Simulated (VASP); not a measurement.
# Band structure: plane-wave cutoff (eV) in 8 materials

VASP 6.6.1, band structure with PBEsol. Wanted: band energies at the path's corners within 0.02 eV; smallest gap over path and mesh within 0.01 eV.

Each entry is the loosest tested value from which on all tighter ones lie within half of the tolerance of the tightest run of that material's series.

| Material | Band energies at the path's corners: plane-wave cutoff (eV) | Smallest gap over path and mesh: plane-wave cutoff (eV) |
|---|---|---|
| MgSe (Fm-3m) | 240 | 210 |
| BeTe (F-43m) | 250 | ≤ 200 |
| RbCl (Fm-3m) | 260 | 260 |
| ZrS₂ (sheet) | 260 | ≤ 210 |
| PbO (P4/nmm) | 400 | 400 |
| HfO₂ (Fm-3m) | 460 | 400 |
| BaTiO₃ (P4mm) | 460 | 460 |
| SnO (P4/nmm) | 460 | 400 |

A ≤ means that even the loosest run tried was enough; a > means that the value before the tightest run was still off, so the need isn't settled.

Cost: 8 timed runs behind this (inputs of 2 to 5 atoms) took 9.6 to 60 min of wall time each (median 26 min), on 1 to 4 MPI ranks of various AMD EPYC and Intel Xeon processors. The hosts were shared, so the times are rough.
